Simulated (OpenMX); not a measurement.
## AlP under changes of volume

One of the cells (20.246 Å³/atom); the others are scaled copies at fixed shape and fractional positions:

```xyz
2
Lattice="0.0000 2.7255 2.7255 2.7255 0.0000 2.7255 2.7255 2.7255 0.0000" Properties=species:S:1:pos:R:3 pbc="T T T"
P     4.0882    4.0882    4.0882
Al    0.0000    0.0000    0.0000
```

* Program: OpenMX 3.8.5
* Functional: PBE
* Potentials or basis: OpenMX 2013 PBE set, P7.0-s2p2d1, Al7.0-s2p1d1, fixed grid of 32 × 32 × 32 points
* k mesh: 9 × 9 × 9
* Occupations: fermi-dirac, width 0.05 eV
* Spin: no spin polarisation

| volume (Å³/atom) | energy over the lowest point (meV/atom) | gap on the mesh (eV) |
| --- | --- | --- |
| 19.031 | ? | ? |
| 19.436 | 47.32 | 1.69 |
| 19.841 | 28.14 | 1.73 |
| 20.246 | 14.25 | 1.78 |
| 20.651 | 5.18 | 1.83 |
| 21.056 | 0.56 | 1.87 |
| 21.461 | 0.00 | 1.91 |

**Question.** What does the run at 19.031 Å³/atom give?

**Answer.** Energy over the lowest point 72.39 meV/atom; gap on the mesh 1.63 eV.

Worked out: A Birch-Murnaghan fit of order 3 (a polynomial in V^(-2/3)) to the other rows has its minimum at 21.32 Å³/atom with B0 = V·E''(V) = 80 GPa and B' = 3.5. It gives 72.26 meV/atom at 19.031 Å³/atom, against the run's 72.39. A straight line through the other rows of the gap, of slope 2.26 eV per unit of ln V, extrapolates to 1.64 eV, against the run's 1.63.

Energies are extrapolated to zero smearing.

Caveats: an odd mesh through Γ misses points on the zone boundary, where band edges often lie; the basis of atomic orbitals isn't converged, which shifts pressures, moduli and gaps.

Cost: 7 timed runs behind this (PBE single point; inputs of 2 atoms) needed 23 to 24 s of wall time each (median 24 s), on one thread of Arm Neoverse V2. Launch command: `openmx AlP.dat -nt 1 > AlP.std`. The hosts were shared, so the times are rough.
